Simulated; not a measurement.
The system is CuO (Tenorite).

```
Cu O
1.0
     2.34465   -1.71340    0.00000
     2.34465    1.71340    0.00000
    -0.86055    0.00000    5.05944
Cu O
2 2
Direct
  0.49680 0.00320 0.50000
  0.00320 0.49680 0.00000
  0.40560 0.57140 0.75370
  0.57140 0.40560 0.25370
```

Base run:

- Program: an electronic-structure code
- Functional: PBEsol
- Potentials or basis: all-electron LAPW, non-relativistic
- Cutoff: 426 eV (chosen from the basis error)
- Basis error allowed: 0.002 eV/atom
- k mesh: 10 × 10 × 5
- Occupations: fermi-dirac, width 0.05 eV
- Spin: no spin polarisation

Its results: pressure -0.5 GPa; largest force 0.758 eV/Å.

Problem. The run is repeated on the same cell with these changes: potentials or basis from all-electron LAPW, non-relativistic to all-electron PAW datasets made for the crystal. What comes out?

Solution. Pressure -2.7 GPa; largest force 0.757 eV/Å.

Caveats: the run has no spin polarisation.

The runs don't all hold the same shells in valence.

Of two timed runs behind this (PBEsol band structure; inputs of 4 atoms), the shorter took 98 s of wall time and the longer 2.4 min, on 2 threads of Intel Xeon at 2.5 GHz (Skylake/Cascade Lake). The hosts were shared, so the times are rough. The program was a development build.
